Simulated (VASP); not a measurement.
# MnS (Fm-3m) in VASP: further runs, part 2 of 2

VASP 6.6.1.

### Step 9. Equation of state, PBEsol, collinear spin, ferromagnetic start, 16.61 Å³/atom (volume scaled by 0.94)

Input file INCAR:

```
SYSTEM = MnS
PREC = Accurate
ENCUT = 520
EDIFF = 1E-7
ISMEAR = -1
SIGMA = 0.05
LREAL = .False.
LASPH = .True.
NELM = 100
ALGO = Normal
ISIF = 2
LWAVE = .False.
LCHARG = .False.
ISPIN = 2
MAGMOM = 4 0
LORBIT = 11
LMAXMIX = 4
GGA = PS
NBANDS = 20
```

Input file KPOINTS:

```
Automatic mesh
0
Gamma
  9 9 9
  0 0 0
```

Input file POSCAR:

```
MnS
1.0
    0.0000000000      2.5513320201      2.5513320201
    2.5513320201      0.0000000000      2.5513320201
    2.5513320201      2.5513320201      0.0000000000
Mn S
1 1
Direct
    0.0000000000      0.0000000000      0.0000000000
    0.5000000000      0.5000000000      0.5000000000
```

Potentials or basis: VASP PAW PBE potentials, release 64 (Mn_pv, S).

On the command line:

```console
cat potpaw_PBE.64/Mn_pv/POTCAR potpaw_PBE.64/S/POTCAR > POTCAR
mpirun -np 1 vasp_std > vasp.out
```

Wall time 26 s (1 thread of Intel Xeon 6975P-C (Granite Rapids), shared host); peak memory 0.19 GiB.

It converged, with:

| Quantity | Value |
| --- | --- |
| Free energy | -14.9348 eV |
| Pressure | -4.6 GPa |
| Band gap on the k mesh | none (metal or under the smearing width) |
| Net moment | 4.50 μB per cell |
| Site moments | Mn +4.09; S +0.09 μB |
| Valence electrons inside the program's atomic spheres | Mn 11.38; S 3.70 |

Caveat: the PAW data sets were made with another functional, which shifts forces and pressure a little; a cell with one magnetic atom can't hold antiferromagnetic order, which such compounds often take; semilocal functionals often make such compounds metallic where correlation or magnetic order opens a gap, which also shifts bond lengths.

### Step 10. Equation of state, PBEsol, collinear spin, ferromagnetic start, 16.96 Å³/atom (volume scaled by 0.96)

INCAR is that of step 9.

KPOINTS is that of step 9.

Input file POSCAR:

```
MnS
1.0
    0.0000000000      2.5692997390      2.5692997390
    2.5692997390      0.0000000000      2.5692997390
    2.5692997390      2.5692997390      0.0000000000
Mn S
1 1
Direct
    0.0000000000      0.0000000000      0.0000000000
    0.5000000000      0.5000000000      0.5000000000
```

On the command line:

```console
cat potpaw_PBE.64/Mn_pv/POTCAR potpaw_PBE.64/S/POTCAR > POTCAR
mpirun -np 1 vasp_std > vasp.out
```

Wall time 27 s (1 thread of Intel Xeon 6975P-C (Granite Rapids), shared host); peak memory 0.19 GiB.

Results (log left out):

```yaml
Free_energy: -14.9128 eV
Pressure: -5.4 GPa
Band_gap_on_the_k_mesh: none (metal or under the smearing width)
Net_moment: 4.58 μB per cell
Site_moments: Mn +4.15; S +0.09 μB
Valence_electrons_inside_the_program's_atomic_spheres: Mn 11.35; S 3.70
```

Caveat: the PAW data sets were made with another functional, which shifts forces and pressure a little; a cell with one magnetic atom can't hold antiferromagnetic order, which such compounds often take; semilocal functionals often make such compounds metallic where correlation or magnetic order opens a gap, which also shifts bond lengths.

### Step 11. Equation of state, PBEsol, collinear spin, ferromagnetic start, 17.31 Å³/atom (volume scaled by 0.98)

INCAR is that of step 10.

KPOINTS is that of step 10.

Input file POSCAR:

```
MnS
1.0
    0.0000000000      2.5870196075      2.5870196075
    2.5870196075      0.0000000000      2.5870196075
    2.5870196075      2.5870196075      0.0000000000
Mn S
1 1
Direct
    0.0000000000      0.0000000000      0.0000000000
    0.5000000000      0.5000000000      0.5000000000
```

On the command line:

```console
cat potpaw_PBE.64/Mn_pv/POTCAR potpaw_PBE.64/S/POTCAR > POTCAR
mpirun -np 1 vasp_std > vasp.out
```

Wall time 26 s (1 thread of Intel Xeon 6975P-C (Granite Rapids), shared host); peak memory 0.19 GiB.

The run converged. Its results:

```yaml
Free_energy: -14.8873 eV
Pressure: -6.3 GPa
Band_gap_on_the_k_mesh: none (metal or under the smearing width)
Net_moment: 4.64 μB per cell
Site_moments: Mn +4.19; S +0.10 μB
Valence_electrons_inside_the_program's_atomic_spheres: Mn 11.33; S 3.70
```

Caveat: the PAW data sets were made with another functional, which shifts forces and pressure a little; a cell with one magnetic atom can't hold antiferromagnetic order, which such compounds often take; semilocal functionals often make such compounds metallic where correlation or magnetic order opens a gap, which also shifts bond lengths.

### Step 12. Equation of state, PBEsol, collinear spin, ferromagnetic start, 18.02 Å³/atom (volume scaled by 1.02)

INCAR is that of step 11.

KPOINTS is that of step 11.

Input file POSCAR:

```
MnS
1.0
    0.0000000000      2.6217488470      2.6217488470
    2.6217488470      0.0000000000      2.6217488470
    2.6217488470      2.6217488470      0.0000000000
Mn S
1 1
Direct
    0.0000000000      0.0000000000      0.0000000000
    0.5000000000      0.5000000000      0.5000000000
```

Potentials or basis: VASP PAW PBE potentials, release 64 (Mn_pv, S).

On the command line:

```console
cat potpaw_PBE.64/Mn_pv/POTCAR potpaw_PBE.64/S/POTCAR > POTCAR
mpirun -np 1 vasp_std > vasp.out
```

It took 24 s on 1 thread of Intel Xeon 6975P-C (Granite Rapids), shared host; peak memory 0.19 GiB.

The run converged. Its results:

| Quantity | Value |
| --- | --- |
| Free energy | -14.8246 eV |
| Pressure | -8.0 GPa |
| Band gap on the k mesh | none (metal or under the smearing width) |
| Net moment | 4.73 μB per cell |
| Site moments | Mn +4.26; S +0.10 μB |
| Valence electrons inside the program's atomic spheres | Mn 11.29; S 3.69 |

Caveat: the PAW data sets were made with another functional, which shifts forces and pressure a little; a cell with one magnetic atom can't hold antiferromagnetic order, which such compounds often take; semilocal functionals often make such compounds metallic where correlation or magnetic order opens a gap, which also shifts bond lengths.

### Step 13. Equation of state, PBEsol, collinear spin, ferromagnetic start, 18.37 Å³/atom (volume scaled by 1.04)

INCAR is that of step 12.

KPOINTS is that of step 12.

Input file POSCAR:

```
MnS
1.0
    0.0000000000      2.6387736672      2.6387736672
    2.6387736672      0.0000000000      2.6387736672
    2.6387736672      2.6387736672      0.0000000000
Mn S
1 1
Direct
    0.0000000000      0.0000000000      0.0000000000
    0.5000000000      0.5000000000      0.5000000000
```

On the command line:

```console
cat potpaw_PBE.64/Mn_pv/POTCAR potpaw_PBE.64/S/POTCAR > POTCAR
mpirun -np 1 vasp_std > vasp.out
```

It took 24 s on 1 thread of Intel Xeon 6975P-C (Granite Rapids), shared host; peak memory 0.19 GiB.

The run converged. Its results:

| Property | Result |
| --- | --- |
| Free energy | -14.7879 eV |
| Pressure | -8.7 GPa |
| Band gap on the k mesh | none (metal or under the smearing width) |
| Net moment | 4.77 μB per cell |
| Site moments | Mn +4.29; S +0.10 μB |
| Valence electrons inside the program's atomic spheres | Mn 11.28; S 3.68 |

Caveat: the PAW data sets were made with another functional, which shifts forces and pressure a little; a cell with one magnetic atom can't hold antiferromagnetic order, which such compounds often take; semilocal functionals often make such compounds metallic where correlation or magnetic order opens a gap, which also shifts bond lengths.

### Step 14. Equation of state, PBEsol, collinear spin, ferromagnetic start, 18.73 Å³/atom (volume scaled by 1.06)

INCAR is that of step 13.

KPOINTS is that of step 13.

Input file POSCAR:

```
MnS
1.0
    0.0000000000      2.6555815960      2.6555815960
    2.6555815960      0.0000000000      2.6555815960
    2.6555815960      2.6555815960      0.0000000000
Mn S
1 1
Direct
    0.0000000000      0.0000000000      0.0000000000
    0.5000000000      0.5000000000      0.5000000000
```

On the command line:

```console
cat potpaw_PBE.64/Mn_pv/POTCAR potpaw_PBE.64/S/POTCAR > POTCAR
mpirun -np 1 vasp_std > vasp.out
```

Run time: 24 s. Hardware: 1 thread of Intel Xeon 6975P-C (Granite Rapids), shared host; peak memory 0.19 GiB.

Results (log left out):

```
Free energy                                           : -14.7482 eV
Pressure                                              : -9.4 GPa
Band gap on the k mesh                                : none (metal or under the smearing width)
Net moment                                            : 4.81 μB per cell
Site moments                                          : Mn +4.32; S +0.11 μB
Valence electrons inside the program's atomic spheres : Mn 11.26; S 3.68
```

Caveat: the PAW data sets were made with another functional, which shifts forces and pressure a little; a cell with one magnetic atom can't hold antiferromagnetic order, which such compounds often take; semilocal functionals often make such compounds metallic where correlation or magnetic order opens a gap, which also shifts bond lengths.

### Step 15. Equation of state, PBEsol, collinear spin, ferromagnetic start

Potentials or basis: VASP PAW PBE potentials, release 64 (Mn_pv, S).

No new run: the results of the series are fitted here.

Results:

```yaml
Equilibrium_volume: "14.99 Å³/atom (rough: see the caveat)"
Bulk_modulus: 43 GPa (rough)
```

Energy against volume, from the lowest point:
```csv
volume (Å³/atom),energy (meV/atom)
16.607,0.00
16.961,10.96
17.314,23.75
17.667,38.48
18.021,55.10
18.374,73.42
18.727,93.30
```

Caveat: the fit is doubtful: noisy points or a state that changes with volume; the minimum lies near or beyond the end of the volumes run; the PAW data sets were made with another functional, which shifts forces and pressure a little.
